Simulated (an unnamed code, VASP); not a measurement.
PbSe, level by level in two programs

```
Pb Se
1.0
     3.75892    0.00000    0.00000
     0.00000    3.75892    0.00000
     0.00000    0.00000    3.75892
Pb Se
1 1
Direct
  0.00000 0.00000 0.00000
  0.50000 0.50000 0.50000
```

Measurements of this composition are mostly on another form, of space group No. 225.

Single points on this cell with VASP 6.6.1 and the unnamed code. Each row is one pair of runs. Alike in all rows: spin: off; k mesh: 7 × 7 × 7; smearing: fermi-dirac, width 0.05 eV.

```tsv
level	VASP's potentials, cutoff	unnamed code's potentials, cutoff	gap on the k mesh at the Fermi level (eV), VASP	gap on the k mesh at the Fermi level (eV), the unnamed code	pressure (GPa), VASP	pressure (GPa), the unnamed code
LDA	VASP PAW LDA potentials, release 64 (Pb_d, Se), 520 eV	unnamed-code PAW, 420 eV	none	none	-3.9	-4.0
PBEsol	VASP PAW PBE potentials, release 64 (Pb_d, Se), 520 eV	unnamed-code PAW, 420 eV	none	none	-2.3	-2.4
r2SCAN	VASP PAW PBE potentials, release 64 (Pb_d, Se), 520 eV	unnamed-code PAW, 500 eV	0.03	0.03	0.3	0.3
```

Gap on the k mesh at the fermi level (eV): the two programs differ by at most 0.002; pressure (GPa): the two programs differ by at most 0.07.

A gap of «none» marks a metal or a gap that the smearing closes.

Caveats: the PAW data sets were made with another functional, which shifts forces and pressure a little (VASP); spin-orbit coupling is left out, which as a rule narrows the gap of such compounds by several tenths of an eV (VASP); an odd mesh through Γ misses points on the zone boundary, where band edges often lie (VASP); the PAW data sets come from PBE, with cores solved anew for the run's functional, which leaves a small shift of forces and pressure (unnamed code).

Wall times: LDA single point in the unnamed code, 0.95 s on 2 threads; PBEsol single point in the unnamed code, 1.3 s on 2 threads; r2SCAN single point in the unnamed code, 2.4 s on 2 threads. They ran on Arm Neoverse V1 or Intel Xeon Platinum 8259CL (Skylake/Cascade Lake). Each time covers all that its run computed. The hosts were shared, and the unnamed code was a development build.
